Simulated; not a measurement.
The system is AlIr.

```xyz
2
Lattice="2.9946 0.0000 0.0000 0.0000 2.9946 0.0000 0.0000 0.0000 2.9946" Properties=species:S:1:pos:R:3 pbc="T T T"
Ir    1.4973    1.4973    1.4973
Al    0.0000    0.0000    0.0000
```

The cell comes from a database or a generator and needn't be the stable form of this composition.

- Program: an electronic-structure code
- Task: single point
- Functional: PBE
- Potentials or basis: all-electron LAPW, scalar-relativistic
- Cutoff: 247 eV (chosen from the basis error)
- Basis error allowed: 0.001 eV/atom
- k mesh: 9 × 9 × 9
- Occupations: fermi-dirac, width 0.05 eV
- Spin: no spin polarisation

On this cell: pressure 4.9 GPa; largest force zero by symmetry; band gap on the k mesh none (metal or under the smearing width).

The same run follows on a disturbed copy (atoms moved at random, drawn with an rms of 0.05 Å):

```
Ir Al
1.0
     2.99455    0.00000    0.00000
     0.00000    2.99455    0.00000
     0.00000    0.00000    2.99455
Ir Al
1 1
Cartesian
  1.5367 1.5079 1.4555
  0.0409 -0.0012 0.0014
```

Task: What does the disturbed cell give?

Result: The energy (extrapolated to zero smearing) moves by +3.7 meV/atom; pressure 5.0 GPa; largest force 0.333 eV/Å; band gap on the k mesh none (metal or under the smearing width).

Forces on the atoms (eV/Å):
```
Ir   0.012 -0.088  0.320
Al  -0.012  0.088 -0.320
```

Stress tensor (GPa, compression positive):
```
 5.08  0.00  0.01
 0.00  5.08 -0.10
 0.01 -0.10  4.98
```

Timing: of two timed runs behind this (PBE single point; inputs of 2 atoms), the shorter took 5.4 s of wall time and the longer 64 s, on one thread of Intel Xeon 6975P-C (Granite Rapids). Launch command: `dft run input.yaml --threads 1 --pin off --max-ram 3072MiB --backend cpu --events-out ev --progress --plain --runs-dir out`. The hosts were shared, so the times are rough. The program was a development build.
